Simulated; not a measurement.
## Band structure of PaAs$_{2}$

```
Pa As
1.0
     3.96800    0.00000    0.00000
     0.00000    3.96800    0.00000
     0.00000    0.00000    8.12700
Pa As
2 4
Direct
  0.00000 0.50000 0.73500
  0.50000 0.00000 0.26500
  0.00000 0.50000 0.33000
  0.50000 0.00000 0.67000
  0.00000 0.00000 0.00000
  0.50000 0.50000 0.00000
```

Atom numbers follow the list: Pa1, Pa2, As3, As4, As5, As6.

The geometry is COD entry 8000223, unchecked; take it as a test cell.

Semilocal functionals without a Hubbard term describe localised f shells poorly; where the shell is localised, the real material differs.

Spin–orbit coupling is left out, though it moves levels of the heavy atoms by tenths of an eV or more.

Computed with an electronic-structure code, DFT, PBE, all-electron LAPW, scalar-relativistic.

Sampling and basis: a Γ-centred 8×8×4 k mesh, Fermi–Dirac smearing of 0.08 eV, basis error target 1 meV/atom, no spin polarisation.

Points in fractions of the reciprocal vectors of this cell: Γ (0, 0, 0), X (0, 0.5, 0), M (0.5, 0.5, 0), Z (0, 0, 0.5), R (0, 0.5, 0.5), A (0.5, 0.5, 0.5). The path joins them by straight lines in the order Γ–X–M–Γ–Z–R–A–Z–X; legs that retrace an earlier one aren't tabulated. Energies are in eV from the Fermi level.

Is there a gap?

none: bands cross the Fermi level, a metal.

List the levels between -8 and 2.5 eV at the symmetry points.


Γ: -4.27 (×2), -4.17, -3.38, -2.99, -1.65 (×2), -1.41 (×2), -0.82, 0.09, 0.29, 0.63, 0.76 (×2), 0.78, 0.81 (×2), 0.92, 1.32, 2.04 (×2), 2.07, 2.09 (×2), 2.24
X: -5.25 (×2), -3.24 (×2), -2.57 (×2), -1.92 (×2), -1.53 (×2), -1.09 (×2), 0.45 (×2), 0.72 (×2), 0.95 (×2), 1.07 (×2), 1.35 (×2), 1.52 (×2), 2.09 (×2)
M: -5.76 (×2), -2.79 (×2), -2.57 (×2), -2.19 (×2), -1.18 (×2), 0.29 (×2), 0.76 (×2), 0.80 (×2), 0.88 (×2), 0.91 (×2), 1.28 (×2), 1.49 (×2)
Z: -4.38, -4.25 (×2), -3.06, -2.02, -1.79 (×2), -1.26 (×2), -1.21, -0.29, -0.15, 0.66 (×2), 0.76, 0.83, 0.85, 1.04 (×2), 1.30 (×2), 1.32, 1.80, 2.41, 2.48
R: -4.85 (×2), -3.31 (×2), -3.21 (×2), -1.77 (×2), -1.66 (×2), -0.61 (×2), 0.40 (×2), 0.75 (×2), 0.96 (×2), 1.07 (×2), 1.33 (×2), 1.44 (×2), 2.43 (×2)
A: -6.14 (×2), -3.26 (×2), -2.12 (×2), -1.18 (×2), -1.16 (×2), 0.39 (×2), 0.72 (×2), 0.80 (×2), 0.87 (×2), 0.88 (×2), 1.26 (×2), 1.35 (×2)

Timing: the run behind this (6 atoms in its input) needed 2.8 min on 2 threads (processor not recorded). The program was a development build.
